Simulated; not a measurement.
WN2: an elastic constant from a strain scan

These are results of an electronic-structure code, DFT PBEsol, scalar-relativistic, plane waves, PAW, not measurements. Cutoff 420 eV, Γ-centred 12×12×12 k-points, Gaussian smearing of 0.03 eV. Spin–orbit coupling is left out, which can shift energies with elements as heavy as these. No spin polarisation. Energies are free energies at this smearing, counted from the undisturbed cell; pressure is positive in compression.

The starting cell (relaxed at this level; it needn't be the usual structure):

```
W N
1.0
     1.49577    0.86358    5.18221
    -1.49577    0.86358    5.18221
     0.00000   -1.72716    5.18221
W N
1 2
Direct
  0.00000 0.00000 0.00000
  0.26661 0.26661 0.26661
  0.73339 0.73339 0.73339
```

The cell holds layers and no dispersion correction was added, so their binding is poorly described.

The cell is strained by ε times the Voigt pattern (0, 0, 0, 0, 0, 1) (xx, yy, zz, yz, xz, xy; engineering shear) with fractional coordinates fixed. The cell holds 3 atoms in V0 = 40.16 Å³. The stress column is τ = (1/V0) dE/dε, got from the stress tensor σ (compression positive) at each point as −det(1 + εP) σ : P(1 + εP)⁻¹, with P the pattern as a tensor.

| ε | ΔE (meV/atom) | τ (GPa) |
| --- | --- | --- |
| -0.0175 | 2.701 | -3.701 |
| -0.0150 | 1.984 | -3.172 |
| -0.0125 | 1.376 | -2.643 |
| -0.0100 | 0.877 | -2.114 |
| -0.0075 | 0.492 | -1.586 |
| -0.0050 | 0.217 | -1.057 |
| -0.0025 | 0.050 | -0.529 |
| 0.0000 | 0.000 | 0.000 |
| 0.0025 | 0.050 | 0.529 |
| 0.0050 | 0.217 | 1.057 |
| 0.0075 | 0.492 | 1.586 |
| 0.0100 | 0.877 | 2.114 |
| 0.0125 | 1.376 | 2.643 |
| 0.0150 | 1.984 | 3.172 |
| 0.0175 | 2.701 | 3.701 |
| 0.0200 | ? | ? |

Which combination of elastic constants does this scan measure, and how large is it?

For small ε, τ = τ0 + Kε with K = pᵀCp, which for this pattern is C66 in the Cartesian frame shown. The parabola through τ at ε = -0.0025, 0 and 0.0025 has slope K = 211 GPa at zero. The energies per cell, E = NΔE, of the wider pair ε = ±0.0175 give K = 2[E(ε₊)/ε₊ − E(ε₋)/ε₋]/[(ε₊ − ε₋)V0] = 211 GPa, in agreement. These are clamped-ion values.

Predict the withheld row at ε = 0.0200 from the harmonic law, and compare.

ΔE = V0(τ0 ε + Kε²/2)/N = 3.534 meV/atom and τ = 4.23 GPa. The calculation gives 3.529 meV/atom and 4.23 GPa, a miss of 0.01 meV/atom at most, so the harmonic law still holds here.

Forces appear on the atoms along this scan, and letting them relax would lower the energy and soften the response.

Cost: 9 runs of about 4.5 core-minutes in all, on Arm Neoverse V1 (shared hosts).